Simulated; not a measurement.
NiS2 (R-3m) from a database of computed structures, relaxed with r2SCAN+rVV10, was run under altered settings. All numbers are computed, without spin polarisation but where a row says otherwise.

```
CELL_PARAMETERS angstrom
1.65177 0.95365 5.88427
-1.65177 0.95365 5.88427
0.00000 -1.90730 5.88427
ATOMIC_POSITIONS crystal
Ni 0.00000 0.00000 0.00000
S 0.59967 0.59967 0.59967
S 0.40033 0.40033 0.40033
```

The base run's other keys:
```yaml
kpoints:
  mp_grid: { grid: [4, 4, 4] }
hamiltonian:
  xc: hse06
scf:
  occupations: { method: fixed }
  n_extra_bands: 4
```

It takes 26 iterations with 1093 plane waves at 420 eV and 13 k points, and leaves a mean stress of -0.23 GPa. The gap over this mesh is 0.790 eV. It ran on 4 threads of Arm Neoverse N1, with other jobs on the host.

Outcomes, with energy and stress as changes against the base:
```tsv
setting	outcome	ΔF (meV/atom)	Δ mean stress (GPa)	gap on the mesh (eV)	iterations	wall time
PBE hybrid, exx coeff 0.35, omega 0.1 1/Å	converged	–	-1.6	1.407	29	20 s
PBE hybrid, exx coeff 0.35, omega 0.2078 1/Å	converged	–	-1.2	1.023	30	20 s
PBE hybrid, exx coeff 0.1, unscreened	converged	–	+1.8	0.738	18	15 s
basis.ecutwfc: 250	converged, warned	+857	+0.2	0.651	29	11 s
```
A dash marks a value that wasn't obtained or can't be compared. Stress is positive in compression. The base took 20 s.

- PBE hybrid, exx coeff 0.35, omega 0.1 1/Å. That is 35 % exact exchange, screened with ω = 0.1 1/Å, against HSE06's 25 % screened at 0.208 1/Å. The mean stress moves by -1.6 GPa and the gap on the mesh by +0.617 eV (to 1.407). Totals of different functionals aren't comparable. The program warns that on this mesh the truncation of the exchange isn't bounded, so part of the change can be an error of the mesh.
- PBE hybrid, exx coeff 0.35, omega 0.2078 1/Å. That is 35 % exact exchange, screened with ω = 0.2078 1/Å, against HSE06's 25 % screened at 0.208 1/Å. The mean stress moves by -1.2 GPa and the gap on the mesh by +0.233 eV (to 1.023). Totals of different functionals aren't comparable.
- PBE hybrid, exx coeff 0.1, unscreened. That is 10 % exact exchange, at all ranges, against HSE06's 25 % screened at 0.208 1/Å. The mean stress moves by +1.8 GPa and the gap on the mesh by -0.053 eV (to 0.738). Totals of different functionals aren't comparable.
- basis.ecutwfc: 250. 495 plane waves in place of 1093. The free energy moves by +857 meV an atom, the mean stress by +0.2 GPa and the gap on the mesh by -0.139 eV (to 0.651). The basis is too small: these are errors of the cutoff. Warned: cutoff below recommended, metallic iterate.

The program warns that its thresholds are loose for a hybrid's stress.

The meshes of the hybrids are coarse, so their gaps aren't converged to the digits shown.
